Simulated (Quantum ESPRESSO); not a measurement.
# BeSe: equation of state with PBEsol

BeSe:

```
Se Be
1.0
     0.00000    2.53500    2.53500
     2.53500    0.00000    2.53500
     2.53500    2.53500    0.00000
Se Be
1 1
Cartesian
  3.8025 3.8025 3.8025
  0.0000 0.0000 0.0000
```

```json
{"Program": "Quantum ESPRESSO 7.5", "Task": "equation of state", "Functional": "PBEsol", "Potentials or basis": "GBRV 1.5 PBEsol", "Cutoff": "612 eV", "Density cutoff": "4898 eV", "k mesh": "9 × 9 × 9", "Occupations": "fermi-dirac, width 0.05 eV", "Spin": "no spin polarisation"}
```

```yaml
Equilibrium_volume: 16.90 Å³/atom
Bulk_modulus: 80 GPa
Pressure_derivative_of_the_bulk_modulus: 3.9
```

Energy against volume, from the lowest point:
```csv
volume (Å³/atom),energy (meV/atom)
15.313,43.63
15.639,26.65
15.965,14.20
16.290,5.85
16.616,1.23
16.942,0.00
17.268,1.87
```

All runs of the series together: 35 s on 2 threads of Intel(R) Xeon(R) Platinum 8488C (Sapphire Rapids), on a shared host.

Zero-point motion and thermal expansion aren't in these numbers.
